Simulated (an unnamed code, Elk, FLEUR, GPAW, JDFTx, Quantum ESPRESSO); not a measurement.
Sn: 6 runs at one level of theory

```
Sn
1.0
     0.00000    3.23334    3.23334
     3.23334    0.00000    3.23334
     3.23334    3.23334    0.00000
Sn
2
Direct
  0.75000 0.75000 0.75000
  0.50000 0.50000 0.50000
```

This isn't the form of Sn at room conditions, which is tetragonal (white tin).

Alike in all runs: task equation of state; functional LDA; k mesh 7 × 7 × 7; occupations fermi-dirac, width 0.05 eV; no spin polarisation; no spin-orbit coupling. LDA stands for any of its common fits.

| program and potentials | plane-wave cutoff (eV) | notes | equilibrium volume (Å³/atom) | bulk modulus (GPa) |
| --- | --- | --- | --- | --- |
| unnamed code, all-electron LAPW, scalar-relativistic | - | - | 33.93 | 44.5 |
| GPAW, PAW data sets generated for this functional | 600 | - | 33.70 | 45.1 |
| Elk, all-electron APW+lo, large basis | - | - | 33.94 | 44.4 |
| FLEUR, all-electron, FLAPW | - | - | 33.90 | 44.8 |
| JDFTx, PseudoDojo-SR-LDA-0.4.1-standard | 980 | - | 33.91 | 44.6 |
| Quantum ESPRESSO, PseudoDojo 0.4.1 SR LDA standard | 980 | - | 33.91 | 44.6 |

The equilibrium volume spans 33.70 (GPAW, PAW data sets generated for this functional) to 33.94 Å³/atom (Elk, all-electron APW+lo, large basis), with all-electron results at 33.90 to 33.94. The bulk modulus spans 44.4 (Elk, all-electron APW+lo, large basis) to 45.1 GPa (GPAW, PAW data sets generated for this functional), with all-electron results at 44.4 to 44.8. For a metal such a mesh isn't converged, which the comparison doesn't need.

Differences between rows come from potentials, basis sets and numerical settings, since the functional is the same but for its coding. Runs on potential files found faulty are left out.

Wall times with 2 atoms in the input: LDA equation of state in the unnamed code, 97 s on one thread. They ran on various AMD EPYC, Arm Neoverse and Intel Xeon processors. The hosts were shared, and the unnamed code was a development build. Quantum ESPRESSO was version 7.5.
